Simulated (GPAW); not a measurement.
# CrB4 in GPAW: the effect of starting spin order

The system is CrB4.

```
Cr B
1.0
    -1.43585    2.37410    2.74280
     1.43585   -2.37410    2.74280
     1.43585    2.37410   -2.74280
Cr B
1 4
Direct
  0.00000 0.00000 0.00000
  0.53740 0.34410 0.19330
  0.46260 0.65590 0.80670
  0.84920 0.65590 0.19330
  0.15080 0.34410 0.80670
```

Alike in all runs:

```yaml
Program: GPAW 26.7.0
Task: single point
Functional: PBEsol
Potentials_or_basis: PAW data sets generated in the run's folder for this functional
Cutoff: 800 eV
Basis: pw
k_mesh: 8 × 8 × 8
Occupations: fermi-dirac, width 0.05 eV
Hubbard_terms: Cr d U = 5 eV
```

```tsv
starting spin order	energy over the lowest run (meV/atom)	pressure (GPa)	largest force (eV/Å)	final net moment (μB)	final largest site moment (μB)
ferromagnetic start, larger moments	0.0	14.1	0.77	1.80	2.33
non-magnetic	?	?	?	?	?
ferromagnetic	0.0	14.1	0.77	1.80	2.33
```

Q: What does the run with starting spin order non-magnetic give?

A: Energy over the lowest run 129.4 meV/atom; pressure -1.2 GPa; largest force 0.34 eV/Å; final net moment 0.00 μB; final largest site moment 0.00 μB.

Caveats: the U is typed as a test and isn't derived for this compound; a cell with one magnetic atom can't hold antiferromagnetic order, which such compounds often take (some runs); U without spin polarisation on a metal has little footing (some runs).

Run times: 3 timed runs behind this (PBEsol+U single point; inputs of 5 atoms) needed 3.2 to 5.5 min of wall time each, on one thread of Arm Neoverse V1. The hosts were shared with other jobs.
